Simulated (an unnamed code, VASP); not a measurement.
# Te2Mo: VASP beside the unnamed code, part 2 of 2

One calculation is typed for both programs; each brings its own data sets. How far apart do they land? The cell is taken from a series of runs on this material, whose earlier steps may have relaxed, scaled, displaced or heated it; both programs get it as it stands.

VASP 6.6.1 and the unnamed code.

So far: The starting structure; VASP: single point, PBEsol, pair 1; the unnamed code: single point, PBEsol, pair 1; Comparison; Other set-ups; the unnamed code: single point, PBEsol, pair 2.

## 7. VASP: single point, PBEsol, pair 2

Level of this step: PBEsol, no spin polarisation; plane waves and PAW (Te, Mo_sv) (VASP).

The same cell, functional, mesh and smearing now go to VASP, with its own data sets.

Input file INCAR:

```
SYSTEM = Te2Mo
PREC = Accurate
ENCUT = 400
EDIFF = 1E-06
NELM = 120
ISMEAR = -1
SIGMA = 0.02
LREAL = .FALSE.
ALGO = Normal
GGA = PS
NBANDS = 32
LASPH = .TRUE.
LORBIT = 11
LWAVE = .FALSE.
LCHARG = .FALSE.
ISIF = 2
LDIPOL = .TRUE.
IDIPOL = 3
DIPOL = 0.5 0.5 0.5
LVHAR = .TRUE.
GGA_COMPAT = .FALSE.
EFERMI = MIDGAP
NELMDL = -8
KPAR = 2
```

Input file POSCAR:

```
Te2Mo
1.0
    3.4389077306      0.0000000000      0.0000000000
   -1.7194538653      2.9781814560      0.0000000000
    0.0000000000      0.0000000000     43.8000000000
Te Mo
4 2
Direct
    0.3333333332      0.6666666666      0.3824180727
    0.3333333332      0.6666666666      0.4653490213
    0.6666666666      0.3333333332      0.5346509787
    0.6666666666      0.3333333332      0.6175819273
    0.6666666666      0.3333333332      0.4238418147
    0.3333333332      0.6666666666      0.5761581853
```

Input file KPOINTS:

```
Automatic mesh
0
Gamma
6 6 1
0 0 0
```

The projector-augmented-wave data sets are Te and Mo_sv (PBE family, release 64).

The run is started by

```bash
$ mpirun -np 2 vasp_std
```

Numbers of over 12 decimals in the logs are rounded to 6 here.

The program printed:

```text
[banner, memory and clock lines left out]
running    2 mpi-ranks, on    1 nodes
[...]
[... a notice as in an earlier step ...]

 LDA part: xc-table for (Slater+PW92), standard interpolation
 POSCAR, INCAR and KPOINTS ok, starting setup
[...]
entering main loop
       N       E                     dE             d eps       ncg     rms          rms(c)
DAV:   1     0.376883080838E+03    0.37688E+03   -0.21807E+04   576   0.102E+03
DAV:   2    -0.108489207045E+02   -0.38773E+03   -0.38173E+03   616   0.257E+02
DAV:   3    -0.397196071674E+02   -0.28871E+02   -0.28584E+02   568   0.659E+01
DAV:   4    -0.406771601073E+02   -0.95755E+00   -0.95286E+00   672   0.117E+01
[...]
DAV:  27    -0.392330130801E+02   -0.57557E-05   -0.32944E-07   304   0.230E-03    0.265E-03
DAV:  28    -0.392330148658E+02   -0.17856E-05   -0.64904E-08   264   0.936E-04    0.248E-03
DAV:  29    -0.392330158350E+02   -0.96926E-06   -0.23559E-08   248   0.520E-04
   1 F= -.39233016E+02 E0= -.39233016E+02  d E =-.834980E-09
```

From OUTCAR (step 7):

```text
  Total        2.8099793      2.8099793      1.9261522      0.0000000      0.0000000      0.0000000
  in kB       10.0361678     10.0361678      6.8794767      0.0000000      0.0000000      0.0000000
  external PRESSURE =       8.9839374 kB  Pullay stress =       0.0000000 kB

 POSITION                                       TOTAL-FORCE (eV/Angst)
 -----------------------------------------------------------------------------------
     -0.00000      1.98545     16.74991        -0.000000      0.000000     -0.149726
     -0.00000      1.98545     20.38229        -0.000000      0.000000     -0.007138
      1.71945      0.99273     23.41771         0.000000      0.000000      0.007138
      1.71945      0.99273     27.05009        -0.000000      0.000000      0.149726
      1.71945      0.99273     18.56427        -0.000000      0.000000     -0.086093
     -0.00000      1.98545     25.23573         0.000000     -0.000000      0.086093
 -----------------------------------------------------------------------------------
    total drift:                                0.000001      0.000001      0.000000

  FREE ENERGIE OF THE ION-ELECTRON SYSTEM (eV)
  ---------------------------------------------------
  free  energy   TOTEN  =       -39.2330158350 eV

  energy  without entropy=      -39.2330158342  energy(sigma->0) =      -39.23301583

[... 3 further parts left out ...]
[key lines of the parts left out:]
E-fermi :   0.0318
```

## 8. Comparison

What differs besides the data sets and the points named for the pairs above, as far as they apply: the data sets hold 92 valence electrons in the unnamed code (on its default PAW (the set named soft_2) files) and 52 in VASP. Total energies have different zeros and are not compared.

Compared:

```tsv
quantity	unnamed code	VASP	difference
gap on the k mesh (eV)	0.754	0.747	+0.007
```

Forces (eV/Å; atoms numbered as in POSCAR):

```tsv
atom	unnamed code x, y, z	VASP x, y, z
Te1	0.000, 0.000, -0.118	0.000, 0.000, -0.150
Te2	0.000, 0.000, -0.039	0.000, 0.000, -0.007
Te3	0.000, 0.000, 0.039	0.000, 0.000, 0.007
Te4	0.000, 0.000, 0.118	0.000, 0.000, 0.150
Mo5	0.000, 0.000, -0.085	0.000, 0.000, -0.086
Mo6	0.000, 0.000, 0.085	0.000, 0.000, 0.086
```

The forces differ by 15 meV/Å r.m.s., which is 26.4 % of the r.m.s. force of 0.058 eV/Å (both taken over all components). A gap on the mesh is an upper bound, since the band edges may lie between its points. Where the cell holds vacuum, a pressure given here is an average over it and none of the material.

## 9. VASP: single point, PBEsol, pair 3

With cell and atoms fixed, the geometry can't cause a difference; cores, projectors, grids and the points listed under the comparison can.

INCAR: that of step 7 with these lines changed.

```diff
@@ -5,4 +5,4 @@
 NELM = 120
-ISMEAR = -1
-SIGMA = 0.02
+ISMEAR = 0
+SIGMA = 0.01
 LREAL = .FALSE.
```

POSCAR is that of step 7.

Input file KPOINTS:

```
Automatic mesh
0
Gamma
12 12 1
0 0 0
```

The run is started by

```bash
$ mpirun -np 2 vasp_std
```

The program printed:

```text
[... set-up lines as in an earlier step ...]
 entering main loop
       N       E                     dE             d eps       ncg     rms          rms(c)
DAV:   1     0.366552692395E+03    0.36655E+03   -0.22113E+04  1584   0.102E+03
DAV:   2    -0.114025792537E+02   -0.37796E+03   -0.37130E+03  1648   0.258E+02
DAV:   3    -0.396559159006E+02   -0.28253E+02   -0.27864E+02  1536   0.649E+01
DAV:   4    -0.406775266924E+02   -0.10216E+01   -0.10151E+01  1768   0.120E+01
[...]
DAV:  27    -0.392337687352E+02   -0.65555E-05   -0.40807E-07   856   0.249E-03    0.278E-03
DAV:  28    -0.392337703255E+02   -0.15903E-05   -0.64842E-08   728   0.959E-04    0.251E-03
DAV:  29    -0.392337713228E+02   -0.99736E-06   -0.24498E-08   704   0.522E-04
   1 F= -.39233771E+02 E0= -.39233771E+02  d E =0.000000E+00
```

Hardware: 2 MPI ranks of Intel Xeon Platinum 8488C (Sapphire Rapids), shared host.

From OUTCAR (step 9):

```text
  Total        2.7967914      2.7967914      1.9695769     -0.0000000      0.0000000      0.0000000
  in kB        9.9890658      9.9890658      7.0345728     -0.0000000      0.0000000      0.0000000
  external PRESSURE =       9.0042348 kB  Pullay stress =       0.0000000 kB

 POSITION                                       TOTAL-FORCE (eV/Angst)
 -----------------------------------------------------------------------------------
     -0.00000      1.98545     16.74991         0.000000     -0.000000     -0.152783
     -0.00000      1.98545     20.38229        -0.000000     -0.000000     -0.012192
      1.71945      0.99273     23.41771         0.000000      0.000000      0.012192
      1.71945      0.99273     27.05009        -0.000000      0.000000      0.152783
      1.71945      0.99273     18.56427        -0.000000     -0.000000     -0.085558
     -0.00000      1.98545     25.23573         0.000000     -0.000000      0.085558
 -----------------------------------------------------------------------------------
    total drift:                                0.000001      0.000001      0.000000

  FREE ENERGIE OF THE ION-ELECTRON SYSTEM (eV)
  ---------------------------------------------------
  free  energy   TOTEN  =       -39.2337713228 eV

  energy  without entropy=      -39.2337713228  energy(sigma->0) =      -39.23377132

[... 1 part as in an earlier step ...]

[... 2 further parts left out ...]
[key lines of the parts left out:]
E-fermi :   0.0260
```

## 10. The unnamed code: single point, PBEsol, pair 3

The same cell, functional and mesh now go to the unnamed code, which takes its cutoff from its data sets.

The cell is taken from a series of runs on this material, whose earlier steps may have relaxed, scaled, displaced or heated it; both programs get it as it stands.

Input file input.yaml:

```yaml
crystal:
  lattice:
    - [3.4389077306, 0.0, 0.0]
    - [-1.7194538653, 2.978181456, 0.0]
    - [0.0, 0.0, 43.8]
  atoms:
    - { symbol: Te, position: [0.3333333333, 0.6666666667, 0.3824180727] }
    - { symbol: Mo, position: [0.6666666667, 0.3333333333, 0.4238418147] }
    - { symbol: Te, position: [0.3333333333, 0.6666666667, 0.4653490213] }
    - { symbol: Te, position: [0.6666666667, 0.3333333333, 0.5346509787] }
    - { symbol: Mo, position: [0.3333333333, 0.6666666667, 0.5761581853] }
    - { symbol: Te, position: [0.6666666667, 0.3333333333, 0.6175819273] }
  periodic: [true, true, false]
kpoints:
  mp_grid: { grid: [12, 12, 1] }
hamiltonian:
  xc: pbesol
scf:
  occupations: { method: fixed }
  n_extra_bands: 6
output:
  eigenvalues: true
  forces: true
  stress: true
  band_densities: [{ e_range: [-0.08, 0] }, { e_range: [0.69, 0.82] }]
  volumetric_format: npy
```

The run is started by

```bash
$ dft run input.yaml --threads 32 --pin off --max-ram 129024MiB --backend cuda --devices 1 --max-vram 157GiB --events-out ev --progress --plain --runs-dir out
```

The program printed:

```text
[...]
GPUs: using 1 of 1 available (devices: 1).
[...]
GPU FFT provider: cuFFT
GPU libraries: cuBLAS 13.8.1, cuFFT 12.4.0, cuSOLVER 12.3.2
[...]
Crystal: 6 atoms, lattice volume = 448.586 Å³
Basis set: ecut = 420 eV, 8715 PW (Γ), exchange–correlation on 48×48×600 points (8 copies of the dense FFT grid, shifted against one another)
[...]
P = ½ c Tr σ = 4.4824 N/m
--- Band table (eV; the first three rows and the last of 19) ---
[... rows of the band table ...]
  ° read free of the cell's end (the report's vacuum.weakly_bound_levels)
--- Band densities, each state counted as filled ---
  window                                       electrons  max residual (eV)  cut levels
  e_range: [-0.08, 0]                           0.097222             2.2e-6           0
  e_range: [0.69, 0.82]                         0.250000             3.8e-6           0
[key lines of the parts left out:]
SCF converged after 9 iterations
Free energy (F): -37402.562242 eV
Fermi energy:    -4.585175 eV
```

The job ended after 2.1 s (1 × NVIDIA GB200 with 32 threads of Arm Neoverse V2, shared host; peak memory 1.2 GiB).

## 11. Differences

What differs besides the data sets and the points named for the pairs above, as far as they apply: fixed occupations in the unnamed code, narrow Gaussian smearing in VASP; the data sets hold 92 valence electrons in the unnamed code (on its default PAW (the set named soft_2) files) and 52 in VASP. Total energies have different zeros and are not compared.

Compared:

```tsv
quantity	unnamed code	VASP	difference
gap on the k mesh (eV)	0.707	0.698	+0.009
```

Forces (eV/Å; atoms numbered as in POSCAR):

```tsv
atom	unnamed code x, y, z	VASP x, y, z
Te1	0.000, 0.000, -0.121	0.000, 0.000, -0.153
Te2	0.000, 0.000, -0.044	0.000, 0.000, -0.012
Te3	0.000, 0.000, 0.044	0.000, 0.000, 0.012
Te4	0.000, 0.000, 0.121	0.000, 0.000, 0.153
Mo5	0.000, 0.000, -0.085	0.000, 0.000, -0.086
Mo6	0.000, 0.000, 0.085	0.000, 0.000, 0.086
```

The forces differ by 15 meV/Å r.m.s., which is 25.8 % of the r.m.s. force of 0.059 eV/Å (both taken over all components). A gap on the mesh is an upper bound, since the band edges may lie between its points. Where the cell holds vacuum, a pressure given here is an average over it and none of the material.

## 12. Summary of results

```json
{
  "r.m.s. force difference (single point, PBEsol, pair 1)": "15 meV/Å",
  "r.m.s. force difference (single point, PBEsol, pair 2)": "15 meV/Å",
  "r.m.s. force difference (single point, PBEsol, pair 3)": "15 meV/Å"
}
```

The r.m.s. force difference is 15 meV/Å (single point, PBEsol, pair 1), beyond the 12 meV/Å picked in this series as the mark of a large difference. The data sets hold unlike numbers of valence electrons (46 in the unnamed code and 26 in VASP and 92 in the unnamed code and 52 in VASP), so part of the differences may come from the potentials. Single point, PBEsol, pair 1, VASP with the data sets Te_sv_GW and Mo and a cutoff of 520 eV: the difference in gap on the k mesh goes from -0.0060 to 0.0036 eV. What causes the difference of the single point, PBEsol, pair 2 pair stays open here. What causes the difference of the single point, PBEsol, pair 3 pair stays open here. Pairs 2 and 3 hold one cell, so they aren't independent. 4 further pairs of this series are not shown here. How closely two codes agree says nothing of how well the functional describes the real material.

[Lines on the potential files, build, host, timing and source positions are cut from VASP's logs without a mark.]

[Logs are printed without paths, hosts, clocks, repeated set-up lines and the standing remarks that a program may print on its own settings, such as how far it seeks lower states.]

[Hosts, paths, dates, database ids (printed as entryN), source tags and the programs' standing remarks are cut or masked in the printed files.]

[VASP runs that did not converge can be left out without a line of their own.]
